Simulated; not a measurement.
# YbCu4Ni: Cu interstitial

Computed with a plane-wave PAW code (scalar-relativistic, PAW set soft_2): PBE, no spin polarisation, 420 eV cutoff, k-mesh 3×3×3.

The relaxed host crystal (no gap at this level of theory):

```yaml
crystal:
  lattice:
    - [0.00000, 3.49950, 3.49950]
    - [3.49950, 0.00000, 3.49950]
    - [3.49950, 3.49950, 0.00000]
  atoms:
    - { symbol: Cu, position: [0.62395, 0.12816, 0.62395] }
    - { symbol: Cu, position: [0.62395, 0.62395, 0.12816] }
    - { symbol: Cu, position: [0.62395, 0.62395, 0.62395] }
    - { symbol: Cu, position: [0.12816, 0.62395, 0.62395] }
    - { symbol: Ni, position: [0.25000, 0.25000, 0.25000] }
    - { symbol: Yb, position: [0.00000, 0.00000, 0.00000] }
```

Supercell of 24 atoms, rows of the matrix [[-1,1,1],[-1,1,-1],[-1,-1,1]] times the cell vectors; Cu interstitial at (0.250, 0.250, 0.600) in fractions of the cell above. Atoms are relaxed at the host's cell, from a start shaken by 0.05 Å near the defect.

Q: How does the lattice relax around the defect?

A: Nearest atoms to the added Cu: relaxed Ni 2.12 Å, Cu 2.30 Å, Cu 2.30 Å, Cu 2.32 Å, Yb 2.77 Å, Cu 2.82 Å, Cu 2.82 Å, Yb 2.82 Å.

The largest move of an atom from its ideal place is 1.0 Å, so the cell rearranged and didn't merely relax.

| charge | gap of the cell on the mesh (eV) |
| --- | --- |
| 0 | 0.00 |

Formation energy of the neutral defect: 1.80 eV, taking atoms from and to the elements' standard states (no corrections for gases), so it belongs to those chemical potentials alone.

Caveats: 4f shell without a U, which puts 4f levels too near the Fermi level; a metal with Cr, Mn, Fe, Co or Ni was run without spin, and may be magnetic; small supercell, so energies and levels can be off by tenths of an eV; one random start near the defect, so other minima are possible.

Wall-clock times, where recorded: PBE single point (24 atoms), 15 s; PBE cell relaxation (6 atoms), 20 s; PBE relaxation (25 atoms), 16 min. They ran on 8 threads of Arm Neoverse V2. Launch command: `dft run input.yaml --threads 8 --pin off --max-ram 14336MiB --backend cpu --events-out ev --progress --plain --runs-dir out`. This isn't a like-for-like benchmark. The machines were shared, so the times are rough. The program was a development build.
